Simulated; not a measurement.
# WN2 (R-3m): further runs

The runs below take WN2 through single point, equation of state, with PBEsol.

All numbers are computed with an electronic-structure code; they aren't measurements. Logs are shortened: lines on timing, memory, paths and dates and some standing lists are left out, and cuts for length are marked.

**1. The structure**

The structure is trigonal, space group R-3m (No. 166). Conventional cell: a = 2.890 Å, b = 2.890 Å, c = 16.400 Å, α = 90.00°, β = 90.00°, γ = 120.00°. Around W (site symmetry -3m) lie 6 W at 2.89 Å and 8 N at 2.90 to 3.06 Å. Around N (site symmetry 3m) lie 3 N at 1.70 Å.

**2. Single point, PBEsol, 12.39 Å³/atom (volume scaled by 0.94)**

The input, input.yaml:

```yaml
crystal:
  lattice:
    - [1.4155019271, 0.8172404187, 5.3550707277]
    - [-1.4155019271, 0.8172404187, 5.3550707277]
    - [0.0, -1.6344808373, 5.3550707277]
  atoms:
    - { symbol: W, position: [0.0, 0.0, 0.0] }
    - { symbol: "N", position: [0.823, 0.823, 0.823] }
    - { symbol: "N", position: [0.177, 0.177, 0.177] }
kpoints:
  mp_grid: { grid: [11, 11, 11] }
scf:
  occupations: { method: fermi_dirac, width: 0.05 }
hamiltonian:
  xc: pbesol
  pseudopotentials: { kind: all_electron, lapw: { basis_error: 0.002 } }
output:
  forces: true
  stress: true
  eigenvalues: true
```

Potentials or basis: all-electron LAPW, scalar-relativistic.

The run is started by

```bash
$ dft run input.yaml --threads 2 --pin off --max-ram 6144MiB --backend cpu --events-out ev --progress --plain --runs-dir out
```

Log:

```text
Warning: RAYON_NUM_THREADS=2 ignored (pool sized by the plan → 2); use --threads N
LAPW: plane waves up to 10.342 Å⁻¹, error target 2.0e-3 eV per atom; small_component_spin mean_spin; N in spheres of 0.834 Å, 7 of its electrons in bands, Dirac shells []; W in spheres of 1.164 Å, 46 of its electrons in bands, Dirac shells [] (how accurate: hamiltonian.pseudopotentials.lapw.basis_error, Limitations)
Engine: dft, aarch64-unknown-linux-gnu
Pseudopotentials: kind: all_electron
Pseudopotential: W, LAPW, valence charge 46, lapw/all_electron/scalar/gaussian/W, Koelling and Harmon's equation, gaussian nucleus
Pseudopotential: N, LAPW, valence charge 7, lapw/all_electron/scalar/gaussian/N, Koelling and Harmon's equation, gaussian nucleus
Functional definition: PBEsol
  exchange = pbesol_x
  correlation = pbesol_c
Crystal: 3 atoms, lattice volume = 37.169 Å³
Basis set: ecut = 407.52632476074245 eV, 683 PW (Γ), FFT grids on a1−a3, a2−a3, a3, exchange–correlation at level 2
Bands: 36, of which v1, the nominal top of the filled ones, is band 30 counted from 1 (29 counted from 0)
Symmetry: 12 space group operations
Space group: R-3m (ITA 166), of the structure as read, at distance tolerance 3.3e-5 Å
k-points: 146 of 1331
Non-local potential: W, projectors of the file, none
Non-local potential: N, projectors of the file, none
Initial density: superposition of atomic densities (chi_scale 0.1, normalization cell, long waves kept (reshape's long-wave potential 0.31 eV rms))
Initial wavefunctions: plane waves of lowest kinetic energy (no species holds an atomic orbital)
Functional: x = pbesol(κ = 0.804, μ = 0.12345679012345678), c = pbesol(β = 0.046)
iter 1 solved again at ethr=2.54e-3 eV; its pass at ethr=1.00e-1 eV (dr2=1.52e0 eV) is discarded
SCF iter   1: F=—  HF=-442035.875880 eV  |F-HF|=—  |Δ(HF+E_count)|=         —  Δρ=5.93e-2  dr2=1.53e0  ethr=2.54e-3  ⟨swp⟩=2.0  Hψ=32830  notcnv=0
preconditioner: auto → LDOS  [metal: Δε(μ)=0.017 eV  Ē_g=19.564 eV  σ=0.050 eV  W_gap=0.09  n_scr=16 (ndim 8)  ℏωp=33.4 eV  f_vac=0.014  D(μ)=2.53/eV (n_scr^D=28)  β→1.0]
iter 2 solved again at ethr=2.37e-4 eV; its pass at ethr=2.54e-3 eV (dr2=1.42e-1 eV) is discarded
SCF iter   2: F=—  HF=-442035.338137 eV  |F-HF|=—  |Δ(HF+E_count)|=   5.38e-1  Δρ=2.44e-2  dr2=1.42e-1  ethr=2.37e-4  ⟨swp⟩=2.0  Hψ=27616  notcnv=0
SCF iter   3: F=—  HF=-442035.290627 eV  |F-HF|=—  |Δ(HF+E_count)|=   4.75e-2  Δρ=5.57e-3  dr2=1.28e-2  ethr=2.37e-4  ⟨swp⟩=3.0  Hψ=16448  notcnv=0
SCF iter   4: F=—  HF=-442035.274297 eV  |F-HF|=—  |Δ(HF+E_count)|=         —  Δρ=2.24e-3  dr2=2.31e-3  ethr=2.14e-5  ⟨swp⟩=2.2  Hψ=14989  notcnv=0
the basis was enlarged: its passes take 145.8 KiB over the memory plan, 2 of 2 planned eigensolver slots
SCF iter   5: F=—  HF=-442035.269649 eV  |F-HF|=—  |Δ(HF+E_count)|=   4.65e-3  Δρ=7.62e-4  dr2=1.71e-4  ethr=3.85e-6  ⟨swp⟩=2.4  Hψ=14955  notcnv=0
SCF iter   6: F=—  HF=-442035.269342 eV  |F-HF|=—  |Δ(HF+E_count)|=   3.07e-4  Δρ=1.63e-4  dr2=9.58e-6  ethr=2.85e-7  ⟨swp⟩=2.7  Hψ=14976  notcnv=0
SCF iter   7: F=—  HF=-442035.269333 eV  |F-HF|=—  |Δ(HF+E_count)|=   8.56e-6  Δρ=3.21e-5  dr2=1.95e-7  ethr=1.60e-8  ⟨swp⟩=2.9  Hψ=15195  notcnv=0
SCF iter   8: F=-442035.269333 eV  HF=-442035.269333 eV  |F-HF|=4.37e-9  |Δ(HF+E_count)|=   2.02e-8  Δρ=7.06e-6  dr2=8.99e-9  ethr=3.25e-10  ⟨swp⟩=3.0  Hψ=15648  notcnv=0
SCF 1 converged in 8 iterations: F = -442035.269333 eV  dr2 = 8.99e-9
SCF converged after 8 iterations
Free energy (F): -442035.269333 eV
Harris-Foulkes:  -442035.269333 eV  (|F-HF|=4.37e-9)
Internal energy: -442035.250829 eV  (E = F + TS)
E sigma→0 (E₀):  -442035.260081 eV
Entropy (-TS):   -0.018504 eV (-6.168 meV/atom)
Fermi energy:    15.663068 eV
--- Per-component energies (eV) ---
  E_band       = -7426.575620
  E_kinetic    = 494635.890800
  E_xc         = -9056.305714
  E_electrostatic = -927614.835915  (all electrons and nuclei)
  E_smearing   = -0.018504  (= −TS)
  E_closure    = 0.000000  (closes the sum)
  E_atoms      = -442013.696483  (free atoms, spherical and without spin; not in F)
  Σ components = -442035.269333   (vs F -442035.269333, Δ=0.00e0)
  Basis errors (estimates in eV, not in F): energy 9.2e-4 per atom: plane waves 8.5e-4 (5.1e-4 summed), levels above the bands 2.0e-40, relativity 1.7e-8, radial functions 7.6e-5, core shells 3.5e-10; eigenvalues (radial functions only) 3.3e-6; not estimated: angular momenta, meshes, grids; target (lapw.basis_error) 2.0e-3; muffin-tin radii N 0.834 Å, W 1.164 Å
--- Forces (eV/Å), atoms counted from 1 ---
  atom   1  W     -0.00000000     0.00000000     0.00000000
  atom   2  N      0.00000000    -0.00000000    -0.50748811
  atom   3  N     -0.00000000     0.00000000     0.50748811
  max |Σ_I F_I| component: 9.25e-18 eV/Å
--- Stress (GPa, compression-positive) ---
      -18.484123       0.000000      -0.000000
        0.000000     -18.484123       0.000000
       -0.000000       0.000000     -17.330129
  P = ⅓ Tr σ = -18.0995 GPa (-180.995 kbar)
--- Band table (eV; the first three rows and the last of 146) ---
  k-point 0: bands = ["-548.0904", "-402.3625", "-402.2506", "-402.2506", "-362.3735", "-362.3733", "-217.6314", "-217.6064", "-217.6064", "-217.5105", "-217.5105", "-58.6408", "-23.1555", "-22.2092", "-22.2092", "-13.0069", "-12.9688", "-12.9688", "-12.9266", "-12.9266", "-12.8408", "-12.7932", "-5.2657", "7.1904", "9.0541", "9.9812", "9.9812", "11.5180", "14.5062", "15.3618", "15.3618", "17.7611", "17.8712", "17.8712", "18.2426", "18.2426"]
  k-point 1: bands = ["-548.0904", "-402.3625", "-402.2506", "-402.2506", "-362.3735", "-362.3733", "-217.6314", "-217.6064", "-217.6064", "-217.5105", "-217.5105", "-58.6348", "-23.1454", "-22.2849", "-22.2266", "-13.0058", "-12.9708", "-12.9693", "-12.9266", "-12.9256", "-12.8384", "-12.7962", "-5.1191", "7.0481", "8.8404", "9.4223", "9.7773", "12.6963", "14.6356", "15.0860", "15.6522", "17.2274", "17.5878", "18.0949", "18.1532", "18.2887"]
  k-point 2: bands = ["-548.0904", "-402.3625", "-402.2506", "-402.2506", "-362.3735", "-362.3733", "-217.6314", "-217.6064", "-217.6064", "-217.5105", "-217.5105", "-58.6188", "-23.1181", "-22.4847", "-22.2733", "-13.0031", "-12.9757", "-12.9705", "-12.9268", "-12.9229", "-12.8321", "-12.8040", "-4.6849", "5.9031", "8.3118", "9.2947", "10.3721", "13.8772", "14.4898", "15.0180", "16.1510", "16.4964", "16.8816", "17.9045", "18.5779", "19.1521"]
  k-point 145: bands = ["-548.0904", "-402.3625", "-402.2506", "-402.2506", "-362.3735", "-362.3733", "-217.6314", "-217.6064", "-217.6064", "-217.5105", "-217.5105", "-58.6348", "-23.1463", "-22.2849", "-22.2266", "-13.0059", "-12.9708", "-12.9693", "-12.9266", "-12.9256", "-12.8384", "-12.7962", "-5.0712", "6.3459", "8.5310", "9.7917", "10.5454", "12.5185", "14.9794", "15.3355", "15.6144", "17.4527", "17.7498", "18.0797", "18.2249", "18.2874"]
```

Run time: 43 s. Hardware: 2 threads of Arm Neoverse V1, shared host; peak memory 0.79 GiB.

Results:

```
Free energy            : -442035.2693 eV
Pressure               : -18.1 GPa
Largest force          : 0.507 eV/Å
Band gap on the k mesh : none (metal or under the smearing width)
```

**3. Single point, PBEsol, 12.65 Å³/atom (volume scaled by 0.96)**

input.yaml: that of step 2 with these lines changed.

```diff
@@ -2,5 +2,5 @@
   lattice:
-    - [1.4155019271, 0.8172404187, 5.3550707277]
-    - [-1.4155019271, 0.8172404187, 5.3550707277]
-    - [0.0, -1.6344808373, 5.3550707277]
+    - [1.425470579, 0.8229958225, 5.3927837359]
+    - [-1.425470579, 0.8229958225, 5.3927837359]
+    - [0.0, -1.645991645, 5.3927837359]
   atoms:
```

Potentials or basis: all-electron LAPW, scalar-relativistic.

The run is started by

```bash
$ dft run input.yaml --threads 2 --pin off --max-ram 6144MiB --backend cpu --events-out ev --progress --plain --runs-dir out
```

Wall time 43 s (2 threads of Arm Neoverse V1, shared host); peak memory 0.78 GiB.

It converged, with:

```
Free energy            : -442035.1738 eV
Pressure               : -20.5 GPa
Largest force          : 0.410 eV/Å
Band gap on the k mesh : none (metal or under the smearing width)
```

**4. Single point, PBEsol, 12.92 Å³/atom (volume scaled by 0.98)**

input.yaml: that of step 3 with these lines changed.

```diff
@@ -2,5 +2,5 @@
   lattice:
-    - [1.425470579, 0.8229958225, 5.3927837359]
-    - [-1.425470579, 0.8229958225, 5.3927837359]
-    - [0.0, -1.645991645, 5.3927837359]
+    - [1.4353017212, 0.8286718351, 5.4299765232]
+    - [-1.4353017212, 0.8286718351, 5.4299765232]
+    - [0.0, -1.6573436703, 5.4299765232]
   atoms:
```

The run is started by

```bash
$ dft run input.yaml --threads 2 --pin off --max-ram 6144MiB --backend cpu --events-out ev --progress --plain --runs-dir out
```

Wall time 43 s (2 threads of Arm Neoverse V1, shared host); peak memory 0.75 GiB.

The run converged. Its results:

| Property | Result |
| --- | --- |
| Free energy | -442035.0668 eV |
| Pressure | -22.8 GPa |
| Largest force | 0.323 eV/Å |
| Band gap on the k mesh | none (metal or under the smearing width) |

**5. Single point, PBEsol, 13.18 Å³/atom**

input.yaml: that of step 4 with these lines changed.

```diff
@@ -2,5 +2,5 @@
   lattice:
-    - [1.4353017212, 0.8286718351, 5.4299765232]
-    - [-1.4353017212, 0.8286718351, 5.4299765232]
-    - [0.0, -1.6573436703, 5.4299765232]
+    - [1.445, 0.834271139, 5.4666666667]
+    - [-1.445, 0.834271139, 5.4666666667]
+    - [0.0, -1.668542278, 5.4666666667]
   atoms:
```

The run is started by

```bash
$ dft run input.yaml --threads 2 --pin off --max-ram 6144MiB --backend cpu --events-out ev --progress --plain --runs-dir out
```

Wall time 39 s (2 threads of Arm Neoverse V1, shared host); peak memory 0.74 GiB.

Results (log left out):

```yaml
Free_energy: -442034.9495 eV
Pressure: -24.7 GPa
Largest_force: 0.244 eV/Å
Band_gap_on_the_k_mesh: none (metal or under the smearing width)
```

**6. Single point, PBEsol, 13.44 Å³/atom (volume scaled by 1.02)**

input.yaml: that of step 5 with these lines changed.

```diff
@@ -2,5 +2,5 @@
   lattice:
-    - [1.445, 0.834271139, 5.4666666667]
-    - [-1.445, 0.834271139, 5.4666666667]
-    - [0.0, -1.668542278, 5.4666666667]
+    - [1.4545698153, 0.8397962744, 5.5028708123]
+    - [-1.4545698153, 0.8397962744, 5.5028708123]
+    - [0.0, -1.6795925489, 5.5028708123]
   atoms:
```

Potentials or basis: all-electron LAPW, scalar-relativistic.

The run is started by

```bash
$ dft run input.yaml --threads 2 --pin off --max-ram 6144MiB --backend cpu --events-out ev --progress --plain --runs-dir out
```

Wall time 39 s (2 threads of Arm Neoverse V1, shared host); peak memory 0.74 GiB.

It converged, with:

| Quantity | Value |
| --- | --- |
| Free energy | -442034.8230 eV |
| Pressure | -26.5 GPa |
| Largest force | 0.171 eV/Å |
| Band gap on the k mesh | none (metal or under the smearing width) |

**7. Single point, PBEsol, 13.71 Å³/atom (volume scaled by 1.04)**

input.yaml: that of step 6 with these lines changed.

```diff
@@ -2,5 +2,5 @@
   lattice:
-    - [1.4545698153, 0.8397962744, 5.5028708123]
-    - [-1.4545698153, 0.8397962744, 5.5028708123]
-    - [0.0, -1.6795925489, 5.5028708123]
+    - [1.4640153385, 0.8452496498, 5.5386047409]
+    - [-1.4640153385, 0.8452496498, 5.5386047409]
+    - [0.0, -1.6904992996, 5.5386047409]
   atoms:
```

The run is started by

```bash
$ dft run input.yaml --threads 2 --pin off --max-ram 6144MiB --backend cpu --events-out ev --progress --plain --runs-dir out
```

Run time: 42 s. Hardware: 2 threads of Arm Neoverse V1, shared host; peak memory 0.74 GiB.

The run converged. Its results:

| Item | Value |
| --- | --- |
| Free energy | -442034.6884 eV |
| Pressure | -28.0 GPa |
| Largest force | 0.102 eV/Å |
| Band gap on the k mesh | none (metal or under the smearing width) |

**8. Single point, PBEsol, 13.97 Å³/atom (volume scaled by 1.06)**

input.yaml: that of step 7 with these lines changed.

```diff
@@ -2,5 +2,5 @@
   lattice:
-    - [1.4640153385, 0.8452496498, 5.5386047409]
-    - [-1.4640153385, 0.8452496498, 5.5386047409]
-    - [0.0, -1.6904992996, 5.5386047409]
+    - [1.4733405284, 0.8506335507, 5.5738834293]
+    - [-1.4733405284, 0.8506335507, 5.5738834293]
+    - [0.0, -1.7012671014, 5.5738834293]
   atoms:
```

The run is started by

```bash
$ dft run input.yaml --threads 2 --pin off --max-ram 6144MiB --backend cpu --events-out ev --progress --plain --runs-dir out
```

It took 43 s on 2 threads of Arm Neoverse V1, shared host; peak memory 0.75 GiB.

The run converged. Its results:

* Free energy: -442034.5467 eV
* Pressure: -29.4 GPa
* Largest force: 0.037 eV/Å
* Band gap on the k mesh: none (metal or under the smearing width)

**9. Equation of state, PBEsol**

Potentials or basis: all-electron LAPW, scalar-relativistic.

This step only gathers the single runs of the series.

What came out:

```yaml
Equilibrium_volume: outside the volumes run
```

Energy against volume, from the lowest point:
```
volume (Å³/atom)  energy (meV/atom)
          12.390               0.00
          12.653              31.84
          12.917              67.50
          13.180             106.61
          13.444             148.77
          13.708             193.64
          13.971             240.88
```

The run has no spin-orbit coupling, so splittings on W are missing.
